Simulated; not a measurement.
# FeO2: the effect of fixed moment

Crystal: FeO2.

```xyz
3
Lattice="1.4959 0.8636 4.9211 -1.4959 0.8636 4.9211 0.0000 -1.7273 4.9211" Properties=species:S:1:pos:R:3 pbc="T T T"
Fe    0.0000    0.0000    7.3817
O     0.0000    0.0000    3.4264
O     0.0000    0.0000   11.3371
```

The cell comes from a database or a generator and needn't be the stable form of this composition.

Alike in all runs:

* Program: an electronic-structure code
* Task: single point
* Functional: PBEsol
* Potentials or basis: built-in PAW
* Cutoff: 420 eV (not typed: the program's choice for these potentials)
* k mesh: 9 × 9 × 9
* Occupations: fermi-dirac, width 0.05 eV

Question: One run gave: energy over the lowest run 105.6 meV/atom; pressure -27.5 GPa; largest force 1.99 eV/Å. Which fixed moment did it use?
A. 0.8
B. 6
C. 2.2
D. 3.8
E. 4.5

Answer: A.

```csv
fixed moment,spin,starting moments,energy over the lowest run (meV/atom),pressure (GPa),largest force (eV/Å)
0,"collinear spin, program default start",-,135.7,-28.4,2.11
0.8,"collinear spin, ferromagnetic start","[0.8, 0.0, 0.0] μB",105.6,-27.5,1.99
1.5,"collinear spin, ferromagnetic start","[1.5, 0.0, 0.0] μB",35.1,-26.2,1.84
2.2,"collinear spin, ferromagnetic start","[2.2, 0.0, 0.0] μB",0.0,-23.3,1.54
3,"collinear spin, ferromagnetic start","[3.0, 0.0, 0.0] μB",57.2,-17.8,1.32
3.8,"collinear spin, ferromagnetic start","[3.8, 0.0, 0.0] μB",109.2,-12.7,0.98
4.5,"collinear spin, ferromagnetic start","[4.5, 0.0, 0.0] μB",226.5,-7.0,0.61
6,"collinear spin, ferromagnetic start","[6.0, 0.0, 0.0] μB",704.1,10.1,0.44
```

Caveats: the total moment is fixed, so each spin has its own Fermi level; the PAW data sets come from PBE, with cores solved anew for the run's functional, which leaves a small shift of forces and pressure; the thresholds are loose for stress; a cell with one magnetic atom can't hold antiferromagnetic order, which such compounds often take (some runs); forces of over 1 eV/Å show positions far from the minimum, so gaps and moduli don't describe the material at rest (some runs); the pressure on the cell as given is tens of GPa (some runs).

Run times: 8 timed runs behind this (PBEsol single point; inputs of 3 atoms) took 7.3 to 17 s of wall time each (median 12 s), on 2 threads of Intel Xeon at 2.5 GHz (Skylake/Cascade Lake). Launch command: `dft run input.yaml --threads 2 --pin off --max-ram 5632MiB --backend cpu --events-out ev --progress --plain --runs-dir out`. The hosts were shared, so the times are rough. The program was a development build.
